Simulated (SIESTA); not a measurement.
Runs of SIESTA 5.4.2 on Ti2O. Symmetry: P-3m1, No. 164, trigonal system. The conventional cell has a = 2.919 Å, b = 2.919 Å, c = 4.713 Å, α = 90.00°, β = 90.00°, γ = 120.00°. Around Ti (site symmetry 3m) lie 3 O at 2.14 Å. O (site symmetry -3m) is surrounded by 6 Ti at 2.14 Å. 

```csv
task,level,potentials or basis,cell,k mesh,displacement,optimiser,force tolerance,stress tolerance (GPa),broadening (eV),grid cutoff,energy shift,gap on the mesh (eV),pressure (GPa),largest force (eV/Å)
single point,PBE,"PseudoDojo 0.4 standard (PBE files), DZP (energy shift 0.002 Ry)","atoms moved at random, drawn with an rms of 0.05 Å",10 × 10 × 6,-,-,-,-,-,800 Ry,0.002 Ry,none,13.6,1.00
relaxation of cell and atoms,WC,"PseudoDojo 0.4 standard (PBEsol files), DZP (energy shift 0.01 Ry)",relaxed,8 × 8 × 4,-,Broyden,0.01 eV/Å,0.05,-,1200 Ry,0.01 Ry,none,0.0,-
electrostatic potential,AM05,"PseudoDojo 0.4 standard (PBEsol files), SZP (energy shift 0.02 Ry)",as given,10 × 10 × 6,-,-,-,-,-,800 Ry,0.02 Ry,none,2.8,(a)
single point,PBE,"PseudoDojo 0.4 standard (PBE files), DZP (energy shift 0.002 Ry)",as given,10 × 10 × 6,-,-,-,-,-,800 Ry,0.002 Ry,none,13.4,1.00
density of states,vdW-DF-C09,"SPMS 1.0 NC or PseudoDojo by element (PBE files), DZP (energy shift 0.002 Ry)",cell strained at random at fixed volume,10 × 10 × 6,-,-,-,-,0.2 eV,800 Ry,0.002 Ry,none,6.0,1.11
```

Alike in all rows: no spin polarisation; smearing fermi-dirac 0.05 eV.

Estimate the missing entries.

(a) 1.52.

Caveats: the basis of atomic orbitals isn't converged, which shifts pressures, moduli and gaps; semilocal functionals often make such compounds metallic where correlation or magnetic order opens a gap, which also shifts bond lengths; semicore shells carry a single zeta, which can move pressures by several GPa and volumes by a few percent (some runs); the potentials were made for another functional, which shifts forces and pressure (some runs).

A gap of «none» marks a metal or a gap under the smearing width.

Cost: 5 timed runs behind this (inputs of 3 atoms) took 26 s to 6.6 min of wall time each (median 2.2 min), on one thread of Arm Neoverse V2. Among them: PBE single point (2 runs), 2.1 to 2.2 min each; WC cell relaxation, 6.6 min. Launch command of the longest: `siesta < Ti2O.fdf > Ti2O.out 2>&1`. The times give a sense of scale, and aren't a controlled comparison. The hosts were shared with other jobs.
